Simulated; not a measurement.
ScCuO$_{2}$: single run

input.yaml:

```yaml
crystal:
  lattice:
    - [3.28113147, 0.0, 0.0]
    - [-1.64056574, 2.84154567, 0.0]
    - [0.0, 0.0, 11.5682604]
  atoms:
    - { symbol: Cu, position: [0.3333, 0.6667, 0.25] }
    - { symbol: Cu, position: [0.6666, 0.3333, 0.75] }
    - { symbol: Sc, position: [0.0, 0.0, 0.0] }
    - { symbol: Sc, position: [0.0, 0.0, 0.5] }
    - { symbol: O, position: [0.3333, 0.6667, 0.08994] }
    - { symbol: O, position: [0.6666, 0.3333, 0.58994] }
    - { symbol: O, position: [0.3333, 0.6667, 0.41006] }
    - { symbol: O, position: [0.6667, 0.3334, 0.91006] }
  symmetry: { tolerance: 0.0003 }
kpoints:
  mp_grid: { grid: [6, 6, 2], shift: [0, 0, 0] }
magnetization:
  spin_polarized: false
scf:
  occupations: { method: gaussian, width: 0.135 }
  eigensolver: { kind: davidson }
hamiltonian:
  pseudopotentials: { kind: paw }
  xc: r2scan
  hubbard:
    projectors: all-electron-ortho-atomic
    sites: [{ species: Cu, l: d, u_eff: 5.07 }]
basis:
  ecutwfc: 500
output:
  forces: true
  stress: true
  eigenvalues: true
```

Run with:

```bash
dft run input.yaml --threads 1 --pin off --max-ram 2560MiB --backend cpu --events-out ev --progress --plain --runs-dir out
```

Origin of the cell: a database entry, scaled a little.

Output (shortened):

```
Warning: the atoms were moved onto the symmetric positions of the space group found under crystal.symmetry.tolerance 3.0e-4 (fractional; no operation is sought that the atoms, as they stand i […]
Cu: projections on atomic orbitals take those of the free atom [Ne] 3s2 3p6 3d10 4s1, of charge +0.00 (hamiltonian.pseudopotentials.projection_atoms); the dataset's partial waves leave at mos […]
Sc: projections on atomic orbitals take those of the free atom [Ne] 3s2 3p6 3d1 4s2, of charge +0.00 (hamiltonian.pseudopotentials.projection_atoms); the dataset's partial waves leave at most […]
O: projections on atomic orbitals take those of the free atom [He] 2s2 2p4, of charge +0.00 (hamiltonian.pseudopotentials.projection_atoms); the dataset's partial waves leave at most 1.9e-8 o […]
Pseudopotentials: kind: paw
Pseudopotential: Cu, paw, valence charge 19, recommended cutoff 500 eV (meta_gga), Cu.paw
Pseudopotential: Sc, paw, valence charge 11, recommended cutoff 500 eV (meta_gga), Sc.paw
Pseudopotential: O, paw, valence charge 6, recommended cutoff 500 eV (meta_gga), O.paw
Functional definition: r2SCAN
  exchange = r2scan_x(k0 = k0, k1 = k1, a1 = a1)
  correlation = r2scan_c
[… 17 lines left out …]
Initial density: superposition of atomic densities (chi_scale 0.1, normalization cell, long waves of neutral atoms under a Hubbard term (reshape's long-wave potential 0.15 eV rms, cloud 2.36 Å wide))
Functional: x = r2scan, c = r2scan; τ floored in thin density (d = 2e-4 eV/Å³)
SCF iter   1: F=—  HF=-19826.713728 eV  Δρ=6.98e-2  dr2=3.78e0  dr2_τ=2.73e-1
SCF iter   2: F=—  HF=-19826.754970 eV  Δρ=4.40e-2  dr2=1.06e0  dr2_τ=5.51e-2
SCF iter   3: F=—  HF=-19826.752720 eV  Δρ=2.16e-2  dr2=3.89e-1  dr2_τ=1.77e-2
SCF iter   4: F=—  HF=-19826.869034 eV  Δρ=9.16e-3  dr2=5.61e-2  dr2_τ=2.30e-3  defer=4
SCF iter   5: F=—  HF=-19826.889077 eV  Δρ=2.75e-3  dr2=3.46e-3  dr2_τ=5.55e-4  defer=1
SCF iter   6: F=—  HF=-19826.888597 eV  Δρ=9.18e-4  dr2=6.91e-4  dr2_τ=1.90e-5  defer=1
SCF iter   7: F=—  HF=-19826.888774 eV  Δρ=5.09e-4  dr2=2.01e-4  dr2_τ=1.67e-5  defer=1
SCF iter   8: F=—  HF=-19826.888771 eV  Δρ=1.62e-4  dr2=1.72e-5  dr2_τ=8.92e-7  defer=1
SCF iter   9: F=—  HF=-19826.888774 eV  Δρ=5.35e-5  dr2=2.04e-6  dr2_τ=7.51e-8  defer=1
SCF iter  10: F=-19826.888774 eV  HF=-19826.888774 eV  Δρ=6.57e-6  dr2=4.63e-8  dr2_τ=1.79e-9  defer=1
SCF 1 converged in 10 iterations: F = -19826.888774 eV  dr2 = 4.63e-8
SCF converged after 10 iterations
Free energy (F): -19826.888774 eV
Harris-Foulkes:  -19826.888774 eV  (|F-HF|=1.44e-8)
Internal energy: -19826.888774 eV  (E = F + TS)
E sigma→0 (E₀):  -19826.888774 eV
Fermi energy:    9.379109 eV
--- Per-component energies (eV) ---
  E_band       = -1434.353286
  E_kinetic    = 1826.519979
  E_local      = -13522.269107  (includes V_loc(G=0)·N_el)
  E_nonlocal   = 1157.353467
  E_hartree    = 5722.096404
  E_xc         = -660.651510
  E_vxc        = -953.526176  (∫ρ·V_xc dr)
  E_hubbard    = 1.115466  (on-site DFT+U / exact-exchange correction)
  E_vhub       = -47.231347  (the Hubbard potential's part of the band-sum identity)
  E_paw        = -5940.067894  (= ΣΔE_a)
  E_vpaw       = -1402.877370  (= ΣTr[D̂ρ^β])
  E_aug_tail   = 0.004397  (compensation charges beyond the density's cutoff)
  E_vtau       = 63.490024  (kinetic-family band-sum trace: ∫τ·v_τ [+ j·A + Jᵃ·Aᵃ] dr)
  E_ewald      = -8409.783012
  E_core_change = -1.206963  (= ΣΔE_core)
  E_smearing   = -0.000000  (= −TS)
  Σ components = -19826.888774   (vs F -19826.888774, Δ=0.00e0)
--- Forces (eV/Å), atoms counted from 1 ---
  atom   1  Cu     0.000000    -0.000000     0.000000
  atom   2  Cu    -0.000000     0.000000     0.000000
  atom   3  Sc    -0.000000     0.000000     0.000000
  atom   4  Sc    -0.000000    -0.000000    -0.000000
  atom   5  O      0.000000    -0.000000    -0.602747
  atom   6  O     -0.000000     0.000000    -0.602747
  atom   7  O      0.000000    -0.000000     0.602747
  atom   8  O     -0.000000     0.000000     0.602747
  max |Σ_I F_I| component: 1.11e-16 eV/Å
--- Stress (GPa, compression-positive) ---
       -7.695584      -0.000000       0.000000
       -0.000000      -7.695584       0.000000
        0.000000       0.000000      -5.087002
  P = ⅓ Tr σ = -6.8261 GPa (-68.261 kbar)
Occupation matrices written to <dir>
```

Time: 17 s on 1 thread of Arm Neoverse V2 (shared host), peak memory 0.67 GiB, from the program's own first density.
